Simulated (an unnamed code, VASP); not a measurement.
# Cross-check of BAs between VASP and the unnamed code

One calculation is typed for both programs; each brings its own data sets. How far apart do they land? The cell is taken from a series of runs on this material, whose earlier steps may have relaxed, scaled, displaced or heated it; both programs get it as it stands.

Method: plane waves, with VASP 6.6.1 beside it; LDA, in the unnamed code.

**1. The starting structure**

Symmetry: R3m, No. 160, trigonal system. Conventional cell: a = 3.361 Å, b = 3.361 Å, c = 8.282 Å, α = 90.00°, β = 90.00°, γ = 120.00°. B has 4 As at 2.06 to 2.07 Å nearest. As has 4 B at 2.06 to 2.07 Å nearest. Farther neighbours are not listed.

Coordinates:

```cif
data_structure
_symmetry_space_group_name_H-M 'P 1'
_symmetry_Int_Tables_number 1
_cell_length_a 3.3745
_cell_length_b 3.3745
_cell_length_c 3.3745
_cell_angle_alpha 59.735
_cell_angle_beta 59.735
_cell_angle_gamma 59.735
_cell_volume 27.01
loop_
_atom_site_label
_atom_site_type_symbol
_atom_site_fract_x
_atom_site_fract_y
_atom_site_fract_z
_atom_site_occupancy
B1 B 0.99983 0.99983 0.99983 1
As2 As 0.75017 0.75017 0.75017 1
```

**2. The unnamed code: single point, LDA, pair 1**

The unnamed code runs on its default PAW (the set named soft_2) files.

A single point takes one fixed geometry, so differences don't come from the geometry; what else differs is listed under the comparison.

File input.yaml:

```yaml
crystal:
  lattice:
    - [-1.6804799242, -0.9702255366, 2.7607548787]
    - [1.6804799242, -0.9702255366, 2.7607548787]
    - [0.0, 1.9404510732, 2.7607548787]
  atoms:
    - { symbol: B, position: [-0.0001720008, -0.0001720008, -0.0001720008] }
    - { symbol: As, position: [0.7501720008, 0.7501720008, 0.7501720008] }
kpoints:
  mp_grid: { grid: [6, 6, 6] }
  band_path:
    path:
      - [[0.0, 0.0, 0.0], [-0.5, -0.5, -0.5], [-0.5, -0.24875778, -0.75124222]]
      - [[-0.24875778, 0.24875778, -0.5], [0.0, 0.0, -0.5], [0.0, 0.0, 0.0], [0.0, 0.37437889, -0.37437889]]
      - [[-0.37437889, 0.0, -0.62562111], [-0.5, 0.0, -0.5], [0.0, 0.0, 0.0]]
    npoints: 10
hamiltonian:
  xc: lda
scf:
  occupations: { method: fermi_dirac, width: 0.02 }
  n_extra_bands: 30
output:
  eigenvalues: true
  forces: true
  stress: true
  fatbands: true
```

Launch:

```
$ dft run input.yaml --threads 8 --pin off --max-ram 18432MiB --backend cpu --events-out ev --progress --plain --runs-dir out
```

Numbers of over 12 decimals in the logs are rounded to 6 here.

What it wrote:

```text
scf.n_extra_bands = 30 over 9 filled bands (N_el = 18.0): the run solves 39 bands
Engine: dft, aarch64-unknown-linux-gnu
Pseudopotentials: kind: paw
Pseudopotential: B, paw, valence charge 3, recommended cutoff 420 eV (normal), B.paw
Pseudopotential: As, paw, valence charge 15, recommended cutoff 420 eV (normal), As.paw
Functional definition: SPW92
  exchange = slater_x
  correlation = pw_c
Crystal: 2 atoms, lattice volume = 27.008 Å³
Basis set: ecut = 420 eV, 531 PW (Γ)
Bands: 39, of which v1, the nominal top of the filled ones, is band 9 counted from 1 (8 counted from 0)
Symmetry: 6 space group operations
Space group: R3m (ITA 160), of the structure as read, at distance tolerance 3.0e-5 Å
k-points: 32 of 216 (time reversal used)
Non-local potential: B, projectors of the file, l = 0: 2, l = 1: 2, l = 2: 1
Non-local potential: As, projectors of the file, l = 0: 2, l = 1: 2, l = 2: 3, l = 3: 1
PAW form: soft (Blöchl's): semilocal exchange-correlation on the pseudo side does not see the compensation charge
PAW frozen core: B, regenerated for the run's functional, and the local potential with it (the file was generated under x = pbe(κ = 0.804, μ = 0.219515), c = pbe(β = 0.066725))
PAW frozen core: As, regenerated for the run's functional, and the local potential with it (the file was generated under x = pbe(κ = 0.804, μ = 0.219515), c = pbe(β = 0.066725))
PAW one-centre angular grid: B, 110 points (default); XC on 64 Gauss nodes
PAW one-centre angular grid: As, 590 points (default); XC on 64 Gauss nodes
Initial density: superposition of atomic densities (neutral atoms: chi_scale 0, normalization atom), corrected by the library's trained network
Initial wavefunctions: pseudopotential atomic-orbital guess
Functional: x = slater, c = lda
SCF iter   1: F=—  HF=-4923.509340 eV  |F-HF|=—  |Δ(HF+E_count)|=         —  Δρ=7.13e-3  dr2=1.37e-2  ethr=1.77e-3  ⟨swp⟩=5.2  Hψ=5202  notcnv=0  defer=482
preconditioner: auto → none  [insulator: Δε(μ)=1.204 eV  Ē_g=35.941 eV  σ=0.020 eV  W_gap=1.00  n_scr=8 (ndim 8)  ℏωp=20.2 eV  f_vac=0.000  D(μ)=0.00/eV (n_scr^D=0)  ε∞_Penn≈1.3]
SCF iter   2: F=—  HF=-4923.505440 eV  |F-HF|=—  |Δ(HF+E_count)|=   3.90e-3  Δρ=2.88e-3  dr2=2.10e-3  ethr=7.59e-5  ⟨swp⟩=1.1  Hψ=1506  notcnv=0  defer=704
SCF iter   3: F=—  HF=-4923.504750 eV  |F-HF|=—  |Δ(HF+E_count)|=   6.90e-4  Δρ=2.45e-4  dr2=1.50e-5  ethr=1.17e-5  ⟨swp⟩=2.6  Hψ=890  notcnv=0  defer=734
SCF iter   4: F=—  HF=-4923.504741 eV  |F-HF|=—  |Δ(HF+E_count)|=   8.64e-6  Δρ=9.69e-5  dr2=1.51e-6  ethr=8.35e-8  ⟨swp⟩=2.2  Hψ=781  notcnv=0  defer=734
SCF iter   5: F=—  HF=-4923.504742 eV  |F-HF|=—  |Δ(HF+E_count)|=   2.05e-7  Δρ=1.96e-5  dr2=9.44e-8  ethr=8.41e-9  ⟨swp⟩=2.3  Hψ=605  notcnv=0  defer=734
SCF iter   6: F=-4923.504742 eV  HF=-4923.504742 eV  |F-HF|=7.70e-10  |Δ(HF+E_count)|=   7.17e-8  Δρ=2.03e-6  dr2=6.50e-10  ethr=5.25e-10  ⟨swp⟩=10.6  Hψ=7298  notcnv=0
SCF 1 converged in 6 iterations: F = -4923.504742 eV  dr2 = 6.50e-10
  greatest PAW one-centre occupation: 0.999 electrons in one spin orbital (limit 2), on the As atom at site 1 (counted from 0), in its partial waves of l = 2
NSCF: frozen V_eff on 73 k-points
SCF converged after 6 iterations
Free energy (F): -4923.504742 eV
Harris-Foulkes:  -4923.504742 eV  (|F-HF|=7.70e-10)
Internal energy: -4923.504742 eV  (E = F + TS)
E sigma→0 (E₀):  -4923.504742 eV
Fermi energy:    11.598634 eV
--- Per-component energies (eV) ---
  E_band       = -213.947707
  E_kinetic    = 153.114623
  E_local      = -1695.278704  (includes V_loc(G=0)·N_el)
  E_nonlocal   = -651.997650
  E_hartree    = 938.576783
  E_xc         = -111.217561
  E_vxc        = -118.097502  (∫ρ·V_xc dr)
  E_paw        = -1827.853688  (= ΣΔE_a)
  E_vpaw       = 221.156960  (= ΣTr[D̂ρ^β])
  E_aug_tail   = 0.000009  (compensation charges beyond the density's cutoff)
  E_ewald      = -1730.969618
  E_core_change = 2.121064  (= ΣΔE_core)
  E_smearing   = -0.000000  (= −TS)
  E_closure    = -0.000000  (closes the sum)
  Σ components = -4923.504742   (vs F -4923.504742, Δ=0.00e0)
--- Forces (eV/Å), atoms counted from 1 ---
  atom   1  B     -0.00000000    -0.00000000     0.00088885
  atom   2  As     0.00000000    -0.00000000    -0.00088689
  max |Σ_I F_I| component: 1.97e-6 eV/Å
--- Stress (GPa, compression-positive) ---
       -2.086399       0.000000      -0.000000
       -0.000000      -2.086399       0.000000
       -0.000000      -0.000000      -3.882072
  P = ⅓ Tr σ = -2.6850 GPa (-26.850 kbar)
--- Band table (eV; the first three rows and the last of 32) ---
  k-point 0: bands = [... 5 lower, -4.4850, 10.9589, 11.0066, 11.0066, 14.1854, 14.2843, 14.2843, 15.7577, ... 26 higher]
  k-point 1: bands = [... 5 lower, -4.0284, 8.0460, 10.2766, 10.3129, 14.2725, 15.1021, 15.1760, 17.6794, ... 26 higher]
  k-point 2: bands = [... 5 lower, -2.7518, 4.2425, 9.4420, 9.4660, 13.8524, 15.7780, 15.8301, 19.5825, ... 26 higher]
  k-point 31: bands = [... 5 lower, -1.6467, 2.1742, 9.2006, 9.2006, 13.7953, 15.7960, 15.7960, 19.7595, ... 26 higher]
```

Elapsed: 1.3 s, on 8 threads of Arm Neoverse V2, shared host; peak memory 0.35 GiB.

**3. VASP: single point, LDA, pair 1**

The same cell, functional (in two slightly different forms), mesh and smearing now go to VASP, with its own data sets.

Lines of VASP's logs that name or quote its potential files are left out.

File INCAR:

```
SYSTEM = BAs
PREC = Accurate
ENCUT = 500
EDIFF = 1E-06
NELM = 120
ISMEAR = -1
SIGMA = 0.02
LREAL = .FALSE.
ALGO = Normal
GGA = PW92
NBANDS = 10
LORBIT = 11
LWAVE = .FALSE.
LCHARG = .FALSE.
ISIF = 2
LASPH = .TRUE.
GGA_COMPAT = .FALSE.
EFERMI = MIDGAP
```

File POSCAR:

```
BAs
1.0
   -1.6804799242     -0.9702255366      2.7607548787
    1.6804799242     -0.9702255366      2.7607548787
    0.0000000000      1.9404510732      2.7607548787
B As
1 1
Direct
    0.9998279992      0.9998279992      0.9998279992
    0.7501720008      0.7501720008      0.7501720008
```

File KPOINTS:

```
Automatic mesh
0
Gamma
6 6 6
0 0 0
```

PAW data sets: B and As (LDA family, release 64).

Launch:

```
$ mpirun -np 1 vasp_std
```

What it wrote:

```text
[banner, memory and clock lines left out]
running    1 mpi-ranks, on    1 nodes
 distrk:  each k-point on    1 cores,    1 groups
 distr:  one band on    1 cores,    1 groups

 POSCAR found type information on POSCAR B As
 POSCAR found :  2 types and       2 ions
|                                                                             |
|               ----> ADVICE to this user running VASP <----                  |
|                                                                             |
|     You enforced a specific xc type in the INCAR file but a different       |
|     [... a line on the potential file left out ...]
|     I HOPE YOU KNOW WHAT YOU ARE DOING!                                     |
|                                                                             |

 LDA part: xc-table for (Slater(with rela. corr.)+PW92), standard interpolation
 POSCAR, INCAR and KPOINTS ok, starting setup
 FFT: planning ... GRIDC
 FFT: planning ... GRID_SOFT
 FFT: planning ... GRID
 WAVECAR not read
 entering main loop
       N       E                     dE             d eps       ncg     rms          rms(c)
DAV:   1     0.110543723440E+02    0.11054E+02   -0.38244E+03   640   0.691E+02
DAV:   2    -0.130126916426E+02   -0.24067E+02   -0.23255E+02   870   0.106E+02
DAV:   3    -0.136528321301E+02   -0.64014E+00   -0.63930E+00   758   0.174E+01
DAV:   4    -0.136546053878E+02   -0.17733E-02   -0.17731E-02   788   0.104E+00
DAV:   5    -0.136546080936E+02   -0.27059E-05   -0.27059E-05   764   0.378E-02    0.508E+00
DAV:   6    -0.130027463124E+02    0.65186E+00   -0.17894E+00   666   0.582E+00    0.240E+00
DAV:   7    -0.129195330135E+02    0.83213E-01   -0.20380E-01   780   0.242E+00    0.893E-01
DAV:   8    -0.129060071459E+02    0.13526E-01   -0.25246E-02   692   0.884E-01    0.103E-01
DAV:   9    -0.129060352578E+02   -0.28112E-04   -0.73358E-04   734   0.181E-01    0.581E-02
DAV:  10    -0.129060430001E+02   -0.77423E-05   -0.86309E-05   690   0.561E-02    0.135E-02
DAV:  11    -0.129060444039E+02   -0.14038E-05   -0.16231E-06   744   0.933E-03    0.124E-02
DAV:  12    -0.129060442543E+02    0.14963E-06   -0.73135E-07   406   0.390E-03
   1 F= -.12906044E+02 E0= -.12906044E+02  d E =-.421877E-14
```

From OUTCAR (step 3):

```text
ion  position               nearest neighbor table
   1  1.000  1.000  1.000-   2 2.06   2 2.06   2 2.06   2 2.07
   2  0.750  0.750  0.750-   1 2.06   1 2.06   1 2.06   1 2.07

  LATTYP: Found a trigonal (rhomboedric) cell.
 ALAT       =     3.3744803849
 COS(alpha) =     0.5039986749

 Subroutine GETGRP returns: Found  6 space group operations
 (whereof  6 operations were pure point group operations)

The static configuration has the point symmetry C_3v.

 Found     32 irreducible k-points:

   k-points           NKPTS =     32   k-points in BZ     NKDIM =     32   number of bands    NBANDS=     10

   dimension x,y,z NGX =    28 NGY =   28 NGZ =   28
   dimension x,y,z NGXF=    56 NGYF=   56 NGZF=   56

   ENCUT  =  500.0 eV  36.75 Ry    6.06 a.u.   6.15  6.15  6.15*2*pi/ulx,y,z

   NELECT =       8.0000    total number of electrons

 k-points in reciprocal lattice and weights: Automatic mesh
   0.00000000  0.00000000  0.00000000       0.005
   0.16666667  0.00000000  0.00000000       0.028
   0.33333333  0.00000000  0.00000000       0.028
   0.50000000  0.00000000  0.00000000       0.014
   0.16666667  0.16666667  0.00000000       0.028
   0.33333333  0.16666667  0.00000000       0.056
   0.50000000  0.16666667  0.00000000       0.056
  -0.33333333  0.16666667  0.00000000       0.056
  -0.16666667  0.16666667  0.00000000       0.028
[...]
-0.33333333  0.50000000  0.33333333       0.028
   0.50000000  0.50000000  0.50000000       0.005

 average (electrostatic) potential at core
       1 -31.8253       2 -51.9029

 E-fermi :   6.8836

 k-point     1 :       0.0000    0.0000    0.0000
  band No.  band energies     occupation
      1      -9.1928      2.00000
      2       6.2351      2.00000
      3       6.2828      2.00000
      4       6.2828      2.00000
      5       9.4597      0.00000
      6       9.5587      0.00000
      7       9.5587      0.00000
      8      11.0792      0.00000
      9      15.6688      0.00000
    ...

 k-point     2 :       0.1667    0.0000    0.0000
  band No.  band energies     occupation
      1      -8.7360      2.00000
      2       3.3244      2.00000
      3       5.5518      2.00000
      4       5.5882      2.00000
      5       9.5621      0.00000
      6      10.3755      0.00000
      7      10.4494      0.00000
      8      12.9693      0.00000
      9      17.1078      0.00000
    ...

 k-point     3 :       0.3333    0.0000    0.0000
  band No.  band energies     occupation
      1      -7.4576      2.00000
      2      -0.4843      2.00000
      3       4.7165      2.00000
      4       4.7405      2.00000
      5       9.1469      0.00000
      6      11.0452      0.00000
      7      11.0974      0.00000
      8      14.8426      0.00000
      9      17.6263      0.00000
    ...

  Total       -0.2256447     -0.2256447     -0.5304170      0.0000000     -0.0000000      0.0000000
  in kB      -13.3859909    -13.3859909    -31.4660953      0.0000000     -0.0000000      0.0000000
  external PRESSURE =     -19.4126924 kB  Pullay stress =       0.0000000 kB

  energy-cutoff  :      500.00
  volume of cell :       27.01
      direct lattice vectors                 reciprocal lattice vectors
    -1.680479924 -0.970225537  2.760754879    -0.297534051 -0.171781365  0.120739924
     1.680479924 -0.970225537  2.760754879     0.297534051 -0.171781365  0.120739924
     0.000000000  1.940451073  2.760754879     0.000000000  0.343562729  0.120739924

 POSITION                                       TOTAL-FORCE (eV/Angst)
 -----------------------------------------------------------------------------------
      0.00000      0.00000      8.28084         0.000000      0.000000     -0.000745
      0.00000      0.00000      6.21312         0.000000     -0.000000      0.000745
 -----------------------------------------------------------------------------------
    total drift:                               -0.000000      0.000000      0.000071

  FREE ENERGIE OF THE ION-ELECTRON SYSTEM (eV)
  ---------------------------------------------------
  free  energy   TOTEN  =       -12.9060442543 eV

  energy  without entropy=      -12.9060442543  energy(sigma->0) =      -12.90604425

 total charge
# of ion       s       p       d       tot
------------------------------------------
    1        0.649   1.194   0.000   1.843
    2        1.177   1.685   0.088   2.950
--------------------------------------------------
tot          1.827   2.879   0.088   4.793

[... 3 further parts left out ...]
```

The run ends at a pressure of -1.94 GPa, with forces up to 7.5e-4 eV/Å.

**4. Side by side**

Known differences besides the potentials themselves: the data sets hold 18 valence electrons in the unnamed code (on its default PAW (the set named soft_2) files) and 8 in VASP; the cutoff is 420 eV in the unnamed code and 500 eV in VASP; VASP's log shows a relativistic correction to its local exchange, the unnamed code's none. Total energies have different zeros and are not compared.

The two programs side by side:

```csv
quantity,unnamed code,VASP,difference
pressure (GPa),-2.68,-1.94,-0.74
gap on the k mesh (eV),1.205,1.202,+0.004
```

A gap on the mesh is an upper bound, since the band edges may lie between its points.

**5. VASP: single point, LDA, pair 2**

With cell and atoms fixed, the geometry can't cause a difference; cores, projectors, grids and the points listed under the comparison can. The cell compared in this pair holds 27.72 Å³, against 27.01 Å³ for the pair before.

INCAR is that of step 3.

File POSCAR:

```
BAs
1.0
   -1.7058137924     -0.9848520522      2.7497282333
    1.7058137924     -0.9848520522      2.7497282333
    0.0000000000      1.9697041044      2.7497282333
B As
1 1
Direct
    0.0003502552      0.0003502552      0.0003502552
    0.7496497448      0.7496497448      0.7496497448
```

File KPOINTS:

```
Automatic mesh
0
Gamma
8 8 8
0 0 0
```

Launch:

```
$ mpirun -np 1 vasp_std
```

What it wrote:

```text
[banner, memory and clock lines left out]
running    1 mpi-ranks, on    1 nodes
[...]
[... a notice as in an earlier step ...]

 LDA part: xc-table for (Slater(with rela. corr.)+PW92), standard interpolation
 POSCAR, INCAR and KPOINTS ok, starting setup
[...]
entering main loop
       N       E                     dE             d eps       ncg     rms          rms(c)
DAV:   1     0.102078554971E+02    0.10208E+02   -0.37473E+03  1300   0.683E+02
DAV:   2    -0.129623897607E+02   -0.23170E+02   -0.22006E+02  1812   0.106E+02
DAV:   3    -0.135914571571E+02   -0.62907E+00   -0.62788E+00  1548   0.173E+01
DAV:   4    -0.135932861743E+02   -0.18290E-02   -0.18289E-02  1570   0.104E+00
[...]
DAV:  10    -0.129042261575E+02   -0.76292E-05   -0.86854E-05  1426   0.563E-02    0.132E-02
DAV:  11    -0.129042275214E+02   -0.13639E-05   -0.15017E-06  1550   0.929E-03    0.117E-02
DAV:  12    -0.129042273695E+02    0.15188E-06   -0.77682E-07   828   0.395E-03
   1 F= -.12904227E+02 E0= -.12904227E+02  d E =-.220912E-13
```

OUTCAR, selected parts (step 5):

```text
  Total       -1.1466781     -1.1466781     -0.5037590      0.0000000      0.0000000      0.0000000
  in kB      -66.2839596    -66.2839596    -29.1198908      0.0000000      0.0000000      0.0000000
  external PRESSURE =     -53.8959367 kB  Pullay stress =       0.0000000 kB

 POSITION                                       TOTAL-FORCE (eV/Angst)
 -----------------------------------------------------------------------------------
      0.00000      0.00000      0.00289         0.000000      0.000000      0.003532
      0.00000      0.00000      6.18400         0.000000      0.000000     -0.003532
 -----------------------------------------------------------------------------------
    total drift:                               -0.000000      0.000000     -0.000119

  FREE ENERGIE OF THE ION-ELECTRON SYSTEM (eV)
  ---------------------------------------------------
  free  energy   TOTEN  =       -12.9042273695 eV

  energy  without entropy=      -12.9042273695  energy(sigma->0) =      -12.90422737

[... 3 further parts left out ...]
[key lines of the parts left out:]
E-fermi :   6.5741
```

The run ends at a pressure of -5.39 GPa, with forces up to 0.0035 eV/Å.

**6. The unnamed code: single point, LDA, pair 2**

The same cell, functional (in two slightly different forms), mesh and smearing now go to the unnamed code, which takes its cutoff from its data sets.

The cell is taken from a series of runs on this material, whose earlier steps may have relaxed, scaled, displaced or heated it; both programs get it as it stands.

File input.yaml:

```yaml
crystal:
  lattice:
    - [-1.7058137924, -0.9848520522, 2.7497282333]
    - [1.7058137924, -0.9848520522, 2.7497282333]
    - [0.0, 1.9697041044, 2.7497282333]
  atoms:
    - { symbol: B, position: [0.0003502552, 0.0003502552, 0.0003502552] }
    - { symbol: As, position: [0.7496497448, 0.7496497448, 0.7496497448] }
kpoints:
  mp_grid: { grid: [8, 8, 8] }
hamiltonian:
  xc: lda
scf:
  occupations: { method: fermi_dirac, width: 0.02 }
  n_extra_bands: 4
output:
  eigenvalues: true
  forces: true
  stress: true
```

Launch:

```
$ dft run input.yaml --threads 8 --pin off --max-ram 18432MiB --backend cpu --events-out ev --progress --plain --runs-dir out
```

What it wrote:

```text
[...]
Crystal: 2 atoms, lattice volume = 27.717 Å³
Basis set: ecut = 420 eV, 537 PW (Γ)
Bands: 13, of which v1, the nominal top of the filled ones, is band 9 counted from 1 (8 counted from 0)
Symmetry: 6 space group operations
[...]
k-points: 65 of 512 (time reversal used)
[...]
--- Band table (eV; the first three rows and the last of 65) ---
  k-point 0: bands = [... 5 lower, -4.6655, 10.5455, 10.5455, 10.6330, 13.7402, 13.7402, 13.9101, 15.0402]
  k-point 1: bands = [... 5 lower, -4.4163, 8.5977, 10.1263, 10.1975, 13.8732, 14.3025, 14.4772, 16.3121]
  k-point 2: bands = [... 5 lower, -3.6926, 5.6771, 9.4455, 9.4997, 13.5635, 15.1056, 15.2418, 18.2531]
  k-point 64: bands = [... 5 lower, -1.7879, 1.9625, 8.7056, 8.7056, 12.9819, 15.2479, 15.2479, 19.1859]
[key lines of the parts left out:]
SCF converged after 6 iterations
Free energy (F): -4923.499703 eV
Fermi energy:    11.162724 eV
P = ⅓ Tr σ = -6.0444 GPa (-60.444 kbar)
```

It took 0.42 s on 8 threads of Arm Neoverse V2, shared host; peak memory 0.32 GiB.

The run ends at a pressure of -6.04 GPa, with forces up to 1.4e-4 eV/Å.

**7. Differences**

What differs besides the data sets and the points named for the pairs above, as far as they apply: the data sets hold 18 valence electrons in the unnamed code (on its default PAW (the set named soft_2) files) and 8 in VASP. Total energies have different zeros and are not compared.

Both answers:

```csv
quantity,unnamed code,VASP,difference
pressure (GPa),-6.04,-5.39,-0.65
gap on the k mesh (eV),1.095,1.091,+0.004
```

The largest component of a force difference here is 3 meV/Å. A gap on the mesh is an upper bound, since the band edges may lie between its points.

[end of part 1 of 2]

[Lines on the potential files, build, host, timing and source positions are cut from VASP's logs without a mark.]

[Logs are printed without paths, hosts, clocks, repeated set-up lines and the standing remarks that a program may print on its own settings, such as how far it seeks lower states.]

[Hosts, paths, dates, database ids (printed as entryN), source tags and the programs' standing remarks are cut or masked in the printed files.]

[VASP runs that did not converge can be left out without a line of their own.]
